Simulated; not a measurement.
I:

```xyz
1
Lattice="0.0000 2.3656 3.9098 2.1922 0.0000 3.9098 2.1922 2.3656 0.0000" Properties=species:S:1:pos:R:3 pbc="T T T"
I     0.0000    0.0000    0.0000
```

- Program: an electronic-structure code
- Task: relaxation of cell and atoms
- Functional: BLYP
- Potentials or basis: all-electron LAPW, scalar-relativistic
- Basis error allowed: 0.001 eV/atom
- k mesh: 9 × 9 × 9
- Occupations: fermi-dirac, width 0.05 eV
- Spin: no spin polarisation

At the start: volume 40.55 Å³/atom.

Question: How do energy, volume and symmetry change on relaxing?

Answer: Over 19 steps the energy falls by 104.1 meV/atom and the volume is 79.44 Å³/atom (+95.9 %); space group Fmmm (No. 69, to 0.05 Å).

Step by step:
| step | energy change (eV) | largest force (eV/Å) | volume (Å³) |
| --- | --- | --- | --- |
| 1 | 0.0000 | 0.0000 | 40.55 |
| 2 | -0.0482 | 0.0000 | 44.90 |
| 3 | -0.0639 | 0.0000 | 47.91 |
| 4 | -0.0747 | 0.0000 | 49.86 |
| 5 | -0.0817 | 0.0000 | 51.86 |
| 6 | -0.0864 | 0.0000 | 53.98 |
| 7 | -0.0898 | 0.0000 | 56.12 |
| 8 | -0.0926 | 0.0000 | 58.23 |
| 9 | -0.0949 | 0.0000 | 60.33 |
| 10 | -0.0970 | 0.0000 | 62.46 |
| 11 | -0.0987 | 0.0000 | 64.60 |
| 12 | -0.1001 | 0.0000 | 66.73 |
| 13 | -0.1012 | 0.0000 | 68.86 |
| 14 | -0.1021 | 0.0000 | 70.96 |
| 15 | -0.1027 | 0.0000 | 73.08 |
| 16 | -0.1033 | 0.0000 | 75.20 |
| 17 | -0.1037 | 0.0000 | 77.32 |
| 18 | -0.1041 | 0.0000 | 79.44 |
| 19 | -0.1041 | 0.0000 | 79.44 |

Final structure:
```
CELL_PARAMETERS angstrom
0.00000 2.36806 7.14114
2.34892 0.00000 7.14114
2.34892 2.36806 0.00000
ATOMIC_POSITIONS crystal
I 0.00000 0.00000 0.00000
```

Caveat: the volume moved by over 15 %; an odd number of electrons without spin polarisation forces a metal; a magnetic or distorted state may lie lower.

The BLYP cell relaxation behind this needed 2.6 min of wall time on one thread of Intel Xeon Platinum 8259CL (Skylake/Cascade Lake), with a peak memory of 0.4 GiB. Launch command: `dft run input.yaml --threads 1 --pin off --max-ram 3072MiB --backend cpu --events-out ev --progress --plain --runs-dir out`. The host was shared, and the program was a development build.
